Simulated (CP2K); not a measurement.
Crystal: Al2O3.

```
Al O
1.0
     5.28129    0.00000    0.00000
     2.16224    4.81838    0.00000
    -1.83722   -1.18928    4.65786
Al O
4 6
Direct
  0.74202 0.92725 0.41896
  0.25798 0.07275 0.58104
  0.92725 0.74202 0.91896
  0.07275 0.25798 0.08104
  0.39269 0.18062 0.35495
  0.95736 0.04264 0.25000
  0.81938 0.60731 0.14505
  0.60731 0.81938 0.64505
  0.04264 0.95736 0.75000
  0.18062 0.39269 0.85495
```

The cell comes from a database or a generator and needn't be the stable form of this composition.

Program: CP2K 2026.2. Alike in all runs: task single point; level PBE; no spin polarisation; cell as given; k mesh 5 × 5 × 5; smearing fermi-dirac 0.05 eV.

**Question.** Order these runs on this cell by their pressure, lowest first.
A. potentials or basis POTENTIAL_UZH Al GTH-SCAN-q3, O GTH-SCAN-q6; DZVP-MOLOPT-SR-GTH basis
B. potentials or basis GTH_POTENTIALS Al GTH-BLYP-q3, O GTH-BLYP-q6; DZVP-MOLOPT-SR-GTH basis
C. potentials or basis GTH_POTENTIALS Al GTH-PADE-q3, O GTH-PADE-q6; DZVP-MOLOPT-SR-GTH basis

**Answer.** C (-6.3 GPa), A (-1.7 GPa), B (0.0 GPa).

Caveats: the potentials were made for another functional, which shifts forces and pressure; the basis of atomic orbitals isn't converged, which shifts pressures, moduli and gaps.

Timing: 3 timed runs behind this (PBE single point; inputs of 10 atoms) took 63 to 66 s of wall time each, on one thread of Arm Neoverse V1. Launch command: `OMP_NUM_THREADS=1 cp2k.psmp -i al2o3_scf.inp -o al2o3_scf.out`. The hosts were shared, so the times are rough.
